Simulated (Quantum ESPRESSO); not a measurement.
Something may be wrong with this Quantum ESPRESSO 7.5 calculation of MoPt2.

File pw.in:

```
&CONTROL
  calculation = 'relax'
  prefix = 'pwscf'
  outdir = './tmp'
  pseudo_dir = './pseudo'
  tprnfor = .true.
  disk_io = 'low'
  nstep = 30
  forc_conv_thr = 0.0004
  etot_conv_thr = 1d-05
  ecutwfc = 50
/
&SYSTEM
  ibrav = 0
  nat = 3
  ntyp = 2
  ecutwfc = 36
  ecutrho = 216
  nbnd = 25
  occupations = 'smearing'
  smearing = 'gaussian'
  degauss = 0.01469973
/
&ELECTRONS
  conv_thr = 6d-10
  electron_maxstep = 50
  mixing_beta = 0.5
/
&IONS
  ion_dynamics = 'bfgs'
/
ATOMIC_SPECIES
Mo    95.9500 Mo.LDA_PW-JTH.UPF
Pt   195.0840 Pt.LDA_PW-JTH.UPF
CELL_PARAMETERS angstrom
  -1.3740000000    1.9575000000    4.1190000000
   1.3740000000   -1.9575000000    4.1190000000
   1.3740000000    1.9575000000   -4.1190000000
ATOMIC_POSITIONS crystal
Mo     0.9852910800    0.0096604500    0.9988519800
Pt     0.3458248300    0.3434624200    0.9844621200
Pt     0.6688840800    0.6468771300    0.0166859000
K_POINTS automatic
4 6 7 0 0 0
```

Potentials or basis: JTH 2.0 LDA.

The run is started by

```console
$ OMP_NUM_THREADS=1 pw.x -in pw.in > pw.out
```

pw.out:

```text
This program is part of the open-source Quantum ESPRESSO suite
     for quantum simulation of materials; please cite
         "P. Giannozzi et al., J. Phys.:Condens. Matter 21 395502 (2009);
         "P. Giannozzi et al., J. Phys.:Condens. Matter 29 465901 (2017);
         "P. Giannozzi et al., J. Chem. Phys. 152 154105 (2020);
     in publications or presentations arising from this work. More details at

 %%%%%%%%%%%%%%%%%%%%%%%%%%%%%%%%%%%%%%%%%%%%%%%%%%%%%%%%%%%%%%%%%%%%%%%%%%%%%%
     Error in routine  read_namelists (1):
      bad line in namelist &control: "  ecutwfc = 50" (error could be in the previous line)
 %%%%%%%%%%%%%%%%%%%%%%%%%%%%%%%%%%%%%%%%%%%%%%%%%%%%%%%%%%%%%%%%%%%%%%%%%%%%%%

     stopping ...
```

Question: How did it end, and where is the flaw?

Answer: The program refused the input. The input holds a flaw that was put in on purpose: key in the wrong namelist (ecutwfc = 50).

Run time: the LDA relaxation behind this (3 atoms in its input) lasted 0.01 s of wall time on one thread of Intel Xeon Platinum 8488C (Sapphire Rapids). The host was shared with other jobs, which can slow a run.
